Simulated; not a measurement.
**ScIr2: all-electron results**

```xyz
6
Lattice="0.0000 3.6740 3.6740 3.6740 0.0000 3.6740 3.6740 3.6740 0.0000" Properties=species:S:1:pos:R:3 pbc="T T T"
Sc    3.6740    3.6740    3.6740
Sc    5.5110    5.5110    5.5110
Ir    0.9185    0.9185    0.9185
Ir    0.9185    2.7555    2.7555
Ir    2.7555    2.7555    0.9185
Ir    2.7555    0.9185    2.7555
```

Atom numbers follow the list: Sc1, Sc2, Ir3, Ir4, Ir5, Ir6.

Conventional cell: a = 7.348 Å, b = 7.348 Å, c = 7.348 Å, α = 90.00°, β = 90.00°, γ = 90.00°. Around Sc (atom 1) lie 12 Ir at 3.05 Å and 4 Sc at 3.18 Å. Around Ir (atom 3) lie 6 Ir at 2.60 Å.

The geometry is COD entry 2310175, unchecked; take it as a test cell.

No spin–orbit coupling, which matters for the heavy atoms here.

Levels of theory: DFT, PBE, all-electron LAPW, scalar-relativistic; DFT, PBE, PAW with the program's default frozen-core files, scalar-relativistic.

For LAPW: a Γ-centred 7×7×7 k mesh, Fermi–Dirac smearing of 0.08 eV, basis error target 1 meV/atom, no spin polarisation. PAW takes a cutoff of 420 eV at this cell. The runs share mesh, smearing and spin set-up. Values come from LAPW unless marked.

- Bader charges (from the PAW run): Sc1 +1.59, Ir3 -0.79 e
- Density of states at the Fermi level (0.2 eV bin): 2.17 states/eV per cell
- Volume per atom: 16.53 Å³

Problem. Band gap: what does the calculation give?

Solution. none: bands cross the Fermi level, a metal.

Problem. Predict this quantity. Pressure at this cell.

Solution. 51.4 kbar.

Problem. Predict this quantity. Löwdin charges (with 0.87 e of the cell spilling out of the atomic basis, so their sizes and signs hang on that basis).

Solution. Sc1 0.39, Ir3 0.02 e.

Run times: of two timed runs behind this (inputs of 6 atoms), the shorter needed 14 s of wall time and the longer 47 s, on 2 threads (processor not recorded). The program was a development build.
